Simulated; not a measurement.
Sensitivity of the gradients in Ti2O3 to the input

Cell: a structure deposited in the COD.

```cif
data_Ti2O3
_symmetry_space_group_name_H-M 'R-3c:H'
_symmetry_Int_Tables_number 167
_cell_length_a 5.1490
_cell_length_b 5.1490
_cell_length_c 13.6420
_cell_angle_alpha 90.000
_cell_angle_beta 90.000
_cell_angle_gamma 120.000
loop_
_atom_site_label
_atom_site_type_symbol
_atom_site_symmetry_multiplicity
_atom_site_Wyckoff_symbol
_atom_site_fract_x
_atom_site_fract_y
_atom_site_fract_z
Ti Ti 12 c 0.0000 0.0000 0.3450
O O 18 e 0.6503 0.6667 0.9167
```

One atom of each set is listed; the run and its k-mesh use a cell of 10 atoms with edges of 5.43, 5.43, 5.43 Å.

Reference run. Level of theory: DFT, PBE, plane waves and PAW, scalar-relativistic, collinear spin, 420 eV cutoff, Γ-centred 9×9×9 k-points, Fermi–Dirac smearing 0.05 eV. Start moments as typed (μB): 1 on each Ti, none on the rest.

(1) The input is changed as follows: `kpoints.mp_grid.shift`: not typed → [0.5, 0.5, 0.5]; `magnetization`: {spin_polarized: true} → not typed; `kpoints.mp_grid.grid`: [9, 9, 9] → [6, 6, 6]. What happens to V_zz (10²¹ V/m²) and η?

Answers

(1) 

| site | V_zz reference | η reference | V_zz changed | η changed |
| --- | --- | --- | --- | --- |
| Ti | -2.21 | 0.00 | -2.21 | 0.00 |
| O | -2.87 | 0.06 | -2.86 | 0.06 |

No V_zz moves by more than 0.01. SCF iterations: 11 and 6. In the changed run the k-mesh is coarser than the standard one, yet the gradients stay close to the reference.

On the reference run: At this cell the principal stresses reach 5 GPa in size with PBE, which can matter for small gradients. With no gap above 0.1 eV, as in a metal, the gradients can converge slowly in k. Semilocal functionals can leave a metal where correlation in the d or f shell opens a gap in the real compound, and that would change the values at and beside Ti. The start moments die out, and the run ends without spin.

Of two timed runs behind this (inputs of 10 atoms), the shorter took 3.7 s of wall time and the longer 25 s, on 4 threads of Intel Xeon Platinum 8259CL (Skylake/Cascade Lake). Launch command: `dft run input.yaml --threads 4 --pin off --max-ram 8192MiB --backend cpu --events-out ev --progress --plain --runs-dir out`. The hosts were shared, and the program was a development build.
